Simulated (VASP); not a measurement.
The system is AlRh.

```
Al Rh
1.0
     2.97732    0.00000    0.00000
     0.00000    2.97732    0.00000
     0.00000    0.00000    2.97732
Al Rh
1 1
Direct
  0.00000 0.00000 0.00000
  0.50000 0.50000 0.50000
```

The cell comes from a database or a generator and needn't be the stable form of this composition.

```yaml
Program: VASP 6.6.1
Task: relaxation of cell and atoms
Functional: PBE
Potentials_or_basis: VASP PAW PBE potentials, release 64 (Al, Rh_pv)
Cutoff: 600 eV
k_mesh: 14 × 14 × 14
Occupations: gaussian, width 0.1 eV
Spin: no spin polarisation
```

At the start: pressure 4.9 GPa; volume 13.20 Å³/atom.

**Question.** How do energy, volume and symmetry change on relaxing?

**Answer.** Over 3 steps the energy falls by 4.6 meV/atom and the volume is 13.51 Å³/atom (+2.4 %); space group Pm-3m (No. 221, to 0.05 Å).

Step by step:
| step | energy change (eV) | largest force (eV/Å) | pressure (GPa) | volume (Å³) |
| --- | --- | --- | --- | --- |
| 1 | 0.0000 | 0.0000 | 4.85 | 26.39 |
| 2 | 0.0092 | 0.0000 | -6.10 | 27.95 |
| 3 | -0.0092 | 0.0000 | -0.02 | 27.02 |

Final structure:
```yaml
crystal:
  lattice:
    - [3.00080, 0.00000, 0.00000]
    - [0.00000, 3.00080, 0.00000]
    - [0.00000, 0.00000, 3.00080]
  atoms:
    - { symbol: Al, position: [0.00000, 0.00000, 0.00000] }
    - { symbol: Rh, position: [0.50000, 0.50000, 0.50000] }
```

The PBE cell relaxation behind this (2 atoms in its input) took 22 s on one MPI rank of Intel Xeon 6975P-C (Granite Rapids). Launch command: `mpirun -np 1 vasp_std > vasp.out`. The host was shared, so the time is rough.
